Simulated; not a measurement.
**YbN: relaxation of cell and atoms**

Theory: DFT, PBE, all-electron LAPW, scalar-relativistic.

Command: `dft run input.yaml --threads 1 --pin off --max-ram 3072MiB --backend cpu --events-out ev --progress --plain --runs-dir out` The run took 5.3 min on 1 thread of Intel(R) Xeon(R) Platinum 8259CL CPU @ 2.50GHz (Skylake/Cascade Lake) (shared host), peak memory 0.66 GiB.

```yaml
crystal:
  lattice:
    - [0.0, 2.5277514235, 2.5277514235]
    - [2.5277514235, 0.0, 2.5277514235]
    - [2.5277514235, 2.5277514235, 0.0]
  atoms:
    - { symbol: Yb, position: [0.0, 0.0, 0.0] }
    - { symbol: "N", position: [0.5, 0.5, 0.5], spin: 1.0 }
magnetization:
  spin_polarized: true
kpoints:
  mp_grid: { grid: [12, 12, 12] }
scf:
  occupations: { method: fermi_dirac, width: 0.05 }
hamiltonian:
  xc: pbe
  pseudopotentials: { kind: all_electron, lapw: { basis_error: 0.001 } }
output:
  forces: true
  stress: true
relax:
  f_tol: 0.005
  max_steps: 80
  cell: {}
```

Where the f shell is localised, expect the real compound to differ from this run without U.

Spin–orbit coupling is left out, though it moves levels of the heavy atoms by tenths of an eV or more.

The run is spin-polarised from parallel moments and ends with 0.00 μB in the cell; other orders may lie lower.

The cell is the one relaxed in the Materials Project (mp-1066); entries there can be hypothetical. The listed cell was then made from it by scaling, straining or moving an atom.

Each frame lists the cell vectors (Å), then Cartesian positions (Å); symmetry keeps all forces zero. Free energies count from the first step, -384035.3759 eV.

The walk took 5 evaluations in all; steps that aren't listed are left out.

Step 1: E = 0.0 meV, P = -15.62 GPa

```
cell 0.0000 2.5278 2.5278 2.5278 0.0000 2.5278 2.5278 2.5278 0.0000
Yb    0.0000    0.0000    0.0000
N     2.5278    2.5278    2.5278
```

Step 2: E = -261.6 meV, P = -0.82 GPa

```
cell 0.0000 2.4045 2.4045 2.4045 0.0000 2.4045 2.4045 2.4045 0.0000
Yb    0.0000    0.0000    0.0000
N     2.4045    2.4045    2.4045
```

Task: How does the relaxation end?

Result: It converges, with a = 4.800 Å, b = 4.800 Å, c = 4.800 Å, α = 90.00°, β = 90.00°, γ = 90.00° (conventional cell, space group Fm-3m). The last solve (on a basis chosen afresh for the final cell, so its energy is not quite comparable) gives E = -262.1 meV, P = 0.00 GPa:
```
cell 0.0000 2.3998 2.3998 2.3998 0.0000 2.3998 2.3998 2.3998 0.0000
Yb    0.0000    0.0000    0.0000
N     2.3998    2.3998    2.3998
```
